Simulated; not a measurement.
# GeS2 (P4_2/nmc) at 3 levels of theory

One geometry, relaxed with PBE; plane waves with PAW potentials, scalar-relativistic. No spin polarisation. Gaps are the least over mesh and band path; pressure is positive in compression, and isn't given for hybrids.

Space group P4_2/nmc:1 (No. 137). a = 3.516 Å, b = 3.516 Å, c = 12.987 Å, α = 90.00°, β = 90.00°, γ = 90.00°
| atom | site | symmetry | x | y | z |
| --- | --- | --- | --- | --- | --- |
| Ge | 2b | -4m2 | 0.0000 | 0.0000 | 0.5000 |
| S | 4d | 2mm. | 0.0000 | 0.5000 | 0.8904 |

```json
{"level": "PBE", "cutoff (eV)": "420", "k mesh": "8×8×2", "gap (eV)": "1.08", "pressure (GPa)": "0.0"}
{"level": "r2SCAN", "cutoff (eV)": "500", "k mesh": "8×8×2", "gap (eV)": "1.45", "pressure (GPa)": "-2.1"}
{"level": "HSE06", "cutoff (eV)": "420", "k mesh": "6×6×2", "gap (eV)": "2.20", "pressure (GPa)": "-"}
```

The cell holds layers, chains or molecules and no dispersion correction was added, so their binding is poorly described.

It was relaxed from a Materials Project cell.

Wall time of the runs with 6 atoms in the input, where recorded: PBE cell relaxation, 19 s; PBE single point, 97 s; r2SCAN single point, 2.3 min; HSE06 single point, 25 min. They ran on one thread of Intel Xeon at 2.7 GHz. Each time covers all that its run computed. The hosts were shared, so the times are rough. The program was a development build.
